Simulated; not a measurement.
Ta₅N₆: a ladder of calculations

Cell of run 1: a structure deposited in the COD, atoms as given.

```cif
data_Ta5N6
_symmetry_space_group_name_H-M 'P6_3/mcm'
_symmetry_Int_Tables_number 193
_cell_length_a 5.1760
_cell_length_b 5.1760
_cell_length_c 10.3530
_cell_angle_alpha 90.000
_cell_angle_beta 90.000
_cell_angle_gamma 120.000
loop_
_atom_site_label
_atom_site_type_symbol
_atom_site_symmetry_multiplicity
_atom_site_Wyckoff_symbol
_atom_site_fract_x
_atom_site_fract_y
_atom_site_fract_z
Ta1 Ta 4 d 0.3333 0.6667 0.0000
Ta5 Ta 6 g 0.3200 0.0000 0.2500
N N 12 k 0.3400 0.0000 0.6250
```

One atom of each set is listed.

Relaxed positions (PBE, cell held):

Ta1 (0.3333, 0.6667, 0.0000)
Ta5 (0.3248, 0.0000, 0.2500)
N (0.3377, 0.0000, 0.6215)

All runs are DFT with the program (plane waves and PAW, scalar-relativistic unless spin–orbit coupling is named, Γ-centred meshes, Fermi–Dirac smearing where given) in this cell.

Run 1: PBE, atoms as given; 420 eV, 8×8×4 k-points, smearing 0.02 eV.
Run 2: PBE, atoms relaxed; 420 eV, 8×8×4 k-points, smearing 0.05 eV.
Run 3: r2SCAN, at the relaxed atoms; 500 eV, 8×8×4 k-points, smearing 0.05 eV.
Run 4: PBE with spin–orbit coupling, at the relaxed atoms; 420 eV, 8×8×4 k-points, smearing 0.05 eV.
Run 5: LDA, at the relaxed atoms; 420 eV, 8×8×4 k-points, smearing 0.05 eV.
Run 6: PBEsol, at the relaxed atoms; 420 eV, 8×8×4 k-points, smearing 0.05 eV.

**Question.** What does each run give, and what moves the gradients most?

**Answer.** 

| run | Ta1 V_zz (η) | Ta5 V_zz (η) | N V_zz (η) |
| --- | --- | --- | --- |
| 1 | -2.01 (0.00) | -9.33 (0.14) | 0.92 (0.88) |
| 2 | -0.52 (0.00) | -9.40 (0.16) | -0.72 (0.99) |
| 3 | -0.73 (0.00) | -9.02 (0.20) | 0.78 (0.93) |
| 4 | -0.30 (0.00) | -9.84 (0.19) | -0.72 (0.98) |
| 5 | -0.051 (0.00) | -9.32 (0.11) | 0.75 (0.93) |
| 6 | -0.30 (0.00) | -9.40 (0.13) | 0.73 (0.96) |

V_zz in 10²¹ V/m². Against run 1, the gradient tensors on these sites move by at most 1.49 in run 2 (Ta1), 1.28 in run 3 (Ta1), 1.71 in run 4 (Ta1), 1.96 in run 5 (Ta1), 1.72 in run 6 (Ta1). Taken one at a time, the positions of the atoms (as given or relaxed) move the tensors on these sites by up to 1.49 (largest principal value of the change, on Ta1), the functional (between the two that differ most) by 0.68 (Ta1), spin–orbit coupling by 0.44 (Ta5). On some sites the largest principal value moves to another axis from run to run, and the sign of V_zz can flip with it. On N η is near 1, so the change of sign is little more than a relabelling of axes.

With these PAW files V_zz is typically within 2 to 3 % of all-electron values, but misses above 10 % occur on Ta. In runs 1, 2, 3, 4, 5, 6 there is no gap above 0.1 eV, so the gradients can move by 10 % or more with the k-mesh. In runs 1, 3, 5 the atoms aren't at the calculated equilibrium (largest force 0.86, 0.26, 0.31 eV/Å). The cell isn't the equilibrium one in runs 1, 2, 4, 5 (calculated pressure 9, 7, 7, -8 GPa), and the entry's cell may itself be off.

Time and hardware: 6 timed runs behind this (inputs of 22 atoms) took 6 to 69 s of wall time each (median 9.9 s), on 4 threads of AMD EPYC 9R45 (Zen 5). Launch command: `dft run input.yaml --threads 4 --pin off --max-ram 8192MiB --backend cpu --events-out ev --progress --plain --runs-dir out`. The hosts were shared, and the program was a development build.
